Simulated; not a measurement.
The system is CrSiTe3.

```xyz
10
Lattice="3.4153 1.9718 7.2577 -3.4153 1.9718 7.2577 0.0000 -3.9436 7.2577" Properties=species:S:1:pos:R:3 pbc="T T T"
Te    1.2367   -1.8239    8.9892
Te   -2.1978   -0.1590    8.9892
Te    0.9612    1.9829    8.9892
Te   -0.9612   -1.9829   12.7838
Te    2.1978    0.1590   12.7838
Te   -1.2367    1.8239   12.7838
Cr    0.0000    0.0000   14.5049
Cr    0.0000    0.0000    7.2681
Si    0.0000    0.0000    1.1366
Si    0.0000    0.0000   20.6364
```

The cell is a database's computed one.

Base run:

```yaml
Program: an electronic-structure code
Functional: PBEsol
Potentials_or_basis: built-in PAW
Cutoff: "420 eV (not typed: the program's choice for these potentials)"
k_mesh: 4 × 4 × 4
Occupations: fermi-dirac, width 0.05 eV
Spin: collinear spin, ferromagnetic start
Starting_moments: "[0.0, 0.0, 0.0, 0.0, 0.0, 0.0, 3.75, 3.75, 0.0, 0.0] μB"
Fixed_moment: 7.5 μB
```

Its results: pressure -1.5 GPa; site moments Te -0.00; Cr +3.25; Si +0.05 μB; largest force 0.206 eV/Å.

Problem. The run is repeated on the same cell with these changes: fixed moment from 7.5 μB to 9 μB; moments at the start from [0.0, 0.0, 0.0, 0.0, 0.0, 0.0, 3.75, 3.7 to [0.0, 0.0, 0.0, 0.0, 0.0, 0.0, 4.5, 4.5,. What comes out?

Solution. Pressure -0.7 GPa; site moments Te +0.06; Cr +3.44; Si +0.07 μB; largest force 0.540 eV/Å.

Caveats: the total moment is fixed, so each spin has its own Fermi level; only a ferromagnetic start was run, and an antiferromagnetic order may lie lower in energy; the PAW data sets come from PBE, with cores solved anew for the run's functional, which leaves a small shift of forces and pressure; the thresholds are loose for stress.

Time and hardware: of two timed runs behind this (PBEsol single point; inputs of 10 atoms), the shorter needed 17 s of wall time and the longer 20 s, on 4 threads of Arm Neoverse V1. Launch command: `dft run input.yaml --threads 4 --pin off --max-ram 11264MiB --backend cpu --events-out ev --progress --plain --runs-dir out`. The hosts were shared, so the times are rough. The program was a development build.
